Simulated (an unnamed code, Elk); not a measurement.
Core levels of SnAs

```
Sn As
1.0
     0.00000    2.87687    2.87687
     2.87687    0.00000    2.87687
     2.87687    2.87687    0.00000
Sn As
1 1
Direct
  0.50000 0.50000 0.50000
  0.00000 0.00000 0.00000
```

Atom numbers follow the list: Sn1, As2.

Structure from Materials Project entry mp-2182 (possibly hypothetical), not relaxed further.

Level of theory: DFT, PBE, all-electron APW+lo, Dirac cores, scalar-relativistic bands in Elk 11.2.3 with local patches.

The runs use a Γ-centred 9×9×9 k mesh, Fermi–Dirac smearing of 0.0272 eV, R·Kmax = 8 on the mean sphere radius, lmax = 10, no spin polarisation; the unnamed code's LAPW agrees with Elk's plain run of this crystal in finding no gap (where the two part, Elk's levels and gaps are left out).

Levels are Kohn–Sham eigenvalues in eV below the Fermi level. Cores are solved by the Dirac equation on point nuclei, without Breit or QED terms; the bands are scalar-relativistic. These are initial-state values: measured binding energies are usually larger (except deep s levels of the heaviest atoms), while splittings and shifts carry over better.

Sn1 (sphere radius 2.60 bohr, 48.07 e inside): 1s 28991.7, 2s 4372.0, 2p1/2 4083.5, 2p3/2 3852.9, 3s 840.40, 3p1/2 723.21, 3p3/2 681.09, 3d3/2 474.05, 3d5/2 465.35, 4s 129.63

Question: List the core levels of As2.

Answer: 1s 11710.8, 2s 1481.06, 2p1/2 1322.65, 2p3/2 1286.09, 3s 185.17, 3p1/2 131.96, 3p3/2 126.94.

Question: What are the spin–orbit splittings of the core shells of As2?

Answer: 2p 36.6 eV, 3p 5.0 eV.

Shifts from these values (positive: deeper below the Fermi level) under changes of the run:

```json
{"change": "volume scaled by 0.97", "Sn1 1s (eV)": "+0.02", "Sn1 4s (eV)": "+0.04", "As2 1s (eV)": "+0.04", "As2 3p3/2 (eV)": "+0.05"}
{"change": "functional PBEsol", "Sn1 1s (eV)": "-15.30", "Sn1 4s (eV)": "-0.25", "As2 1s (eV)": "-9.47", "As2 3p3/2 (eV)": "-0.22"}
{"change": "volume scaled by 1.06", "Sn1 1s (eV)": "-0.04", "Sn1 4s (eV)": "-0.06", "As2 1s (eV)": "-0.07", "As2 3p3/2 (eV)": "-0.09"}
{"change": "volume scaled by 0.9405", "Sn1 1s (eV)": "+0.05", "Sn1 4s (eV)": "+0.08", "As2 1s (eV)": "+0.08", "As2 3p3/2 (eV)": "+0.10"}
```

Wall times with 2 atoms in the input: unnamed code, 38 s, on one thread of Arm Neoverse V1 or Arm Neoverse V2 (where recorded). Some hosts were shared, so the times are rough. The unnamed code was a development build.
